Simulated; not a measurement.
Debugging a single point of BeCN₂, space group I-42d (the Python package of the program (0.2.0)).

`becn2.cif`
```cif
data_BeCN2
_cell_length_a 4.372436
_cell_length_b 4.372436
_cell_length_c 4.372436
_cell_angle_alpha 129.17506
_cell_angle_beta 129.17506
_cell_angle_gamma 74.72906
_symmetry_space_group_name_H-M 'P 1'
_symmetry_Int_Tables_number 1
loop_
_symmetry_equiv_pos_as_xyz
'x, y, z'
loop_
_atom_site_label
_atom_site_type_symbol
_atom_site_fract_x
_atom_site_fract_y
_atom_site_fract_z
Be1 Be    0.000000    0.000000    0.000000
Be2 Be    0.750000    0.250000    0.500000
C3 C    0.500000    0.500000    0.000000
C4 C    0.250000    0.750000    0.500000
N5 N    0.375000    0.420153    0.545153
N6 N    0.579847    0.125000    0.954847
N7 N    0.170153    0.625000    0.045153
N8 N    0.875000    0.829847    0.454847
```

`scf.py`:
```python
"""Single point of BeCN2."""

from pathlib import Path

import dft as az
from ase.io import read
import numpy as np

atoms = read("becn2.cif")
xtal = az.Crystal.from_ase(atoms)

# the calculation
base = (
    xtal.calculation()
    .kpoints(6)
    .occupations("fixed")
    .functional("pbe")
    .basis(31 * az.Ry)
    .correlation("mp2")
    .electric_field_gradient()
    .density()
    .potential()
    .electron_localization_function()
    .output_files(volumetric_format="npy")
)
outcome = base.run(threads=1, backend="cpu")
report = outcome.report

n_atoms = len(report["lattice"]["sites"])
print("F =", round(report["free_energy_ev"], 4), "eV for", n_atoms, "atoms")
print("E(sigma -> 0) =", round(report["energy_sigma0_ev"], 4), "eV, TS =", round(report["entropy_ts_ev"], 5), "eV")
print("closed by", report["closed_by"], "after", report["n_iterations"], "iterations")

for row in report["efg"]:
    print({k: round(v, 4) if isinstance(v, float) else v for k, v in row.items() if not isinstance(v, (list, dict))})

folder = Path(outcome.write_results("fields"))
for name in sorted(p.name for p in folder.glob("*.npy")):
    field = np.load(folder / name)
    print(f"{name:16s} {str(field.shape):16s} min {field.min():10.4f}  mean {field.mean():10.4f}  max {field.max():10.4f}")

used = report["setup"]
print("cutoffs (eV):", used["ecut_ev"], used["ecutrho_ev"], " FFT grid:", used["fft_dense"])
print("cell volume {:.3f} A^3, {} symmetry operations".format(used["cell_volume_ang3"], used["n_sym_ops"]))
```

```console
$ python scf.py
Traceback (most recent call last):
  File "scf.py", line 26, in <module>
    outcome = base.run(threads=1, backend="cpu")
  ...
dft.RefusalError: invalid value for `correlation`: it needs basis.gaussian or hamiltonian.integrals
```
(Library frames cut from the traceback.)

Why does it end like this?

The fault: a wavefunction method is asked of a plane-wave crystal. The correction:

Script `scf.py`:
```python
"""Single point of BeCN2."""

from pathlib import Path

import dft as az
from ase.io import read
import numpy as np

atoms = read("becn2.cif")
xtal = az.Crystal.from_ase(atoms)

# the calculation
base = (
    xtal.calculation()
    .kpoints(6)
    .occupations("fixed")
    .functional("pbe")
    .basis(31 * az.Ry)
    .electric_field_gradient()
    .density()
    .potential()
    .electron_localization_function()
    .output_files(volumetric_format="npy")
)
outcome = base.run(threads=1, backend="cpu")
report = outcome.report

n_atoms = len(report["lattice"]["sites"])
print("F =", round(report["free_energy_ev"], 4), "eV for", n_atoms, "atoms")
print("E(sigma -> 0) =", round(report["energy_sigma0_ev"], 4), "eV, TS =", round(report["entropy_ts_ev"], 5), "eV")
print("closed by", report["closed_by"], "after", report["n_iterations"], "iterations")

for row in report["efg"]:
    print({k: round(v, 4) if isinstance(v, float) else v for k, v in row.items() if not isinstance(v, (list, dict))})

folder = Path(outcome.write_results("fields"))
for name in sorted(p.name for p in folder.glob("*.npy")):
    field = np.load(folder / name)
    print(f"{name:16s} {str(field.shape):16s} min {field.min():10.4f}  mean {field.mean():10.4f}  max {field.max():10.4f}")

used = report["setup"]
print("cutoffs (eV):", used["ecut_ev"], used["ecutrho_ev"], " FFT grid:", used["fft_dense"])
print("cell volume {:.3f} A^3, {} symmetry operations".format(used["cell_volume_ang3"], used["n_sym_ops"]))
```

After the fix:

```console
$ python scf.py
F = -2226.2912 eV for 8 atoms
E(sigma -> 0) = -2226.2912 eV, TS = 0.0 eV
closed by deck_thresholds after 6 iterations
{'site': 1, 'element': 'Be', 'v_zz_1e21_v_m2': 0.3148, 'eta': 0.0, 'by_run_symmetry': 'allowed', 'electrostatic_potential_v': -247.7166}
{'site': 2, 'element': 'Be', 'v_zz_1e21_v_m2': 0.3148, 'eta': 0.0, 'by_run_symmetry': 'allowed', 'electrostatic_potential_v': -247.7166}
{'site': 3, 'element': 'C', 'v_zz_1e21_v_m2': 0.0338, 'eta': 0.0, 'by_run_symmetry': 'allowed', 'electrostatic_potential_v': -413.9468}
{'site': 4, 'element': 'C', 'v_zz_1e21_v_m2': 0.0338, 'eta': 0.0, 'by_run_symmetry': 'allowed', 'electrostatic_potential_v': -413.9468}
{'site': 5, 'element': 'N', 'v_zz_1e21_v_m2': -8.0929, 'eta': 0.9722, 'by_run_symmetry': 'allowed', 'electrostatic_potential_v': -516.8318}
{'site': 6, 'element': 'N', 'v_zz_1e21_v_m2': -8.0929, 'eta': 0.9722, 'by_run_symmetry': 'allowed', 'electrostatic_potential_v': -516.8318}
{'site': 7, 'element': 'N', 'v_zz_1e21_v_m2': -8.0929, 'eta': 0.9722, 'by_run_symmetry': 'allowed', 'electrostatic_potential_v': -516.8318}
{'site': 8, 'element': 'N', 'v_zz_1e21_v_m2': -8.0929, 'eta': 0.9722, 'by_run_symmetry': 'allowed', 'electrostatic_potential_v': -516.8318}
elf.npy          (30, 30, 30)     min     0.0000  mean     0.3962  max     0.9381
rho.npy          (30, 30, 30)     min     0.0576  mean     0.6539  max     4.0569
v_es.npy         (30, 30, 30)     min   -86.8905  mean     2.0173  max    13.6912
v_tot.npy        (30, 30, 30)     min  -107.9325  mean   -10.3753  max     7.0403
cutoffs (eV): 421.77648681281397 1687.1059472512559  FFT grid: [30, 30, 30]
cell volume 48.940 A^3, 8 symmetry operations
```

Reading the output:
- Total energies depend on the potentials; only differences at equal settings carry meaning. A total without «per atom» is that of the cell as typed.
- Densities and potentials on the grid are those of the valence electrons, and inside the cores they hang on the potentials used.
- The structure comes from a database of computed cells and needn't be a stable or known phase.

(Lines on the test bed's own set-up are left out of the output.)
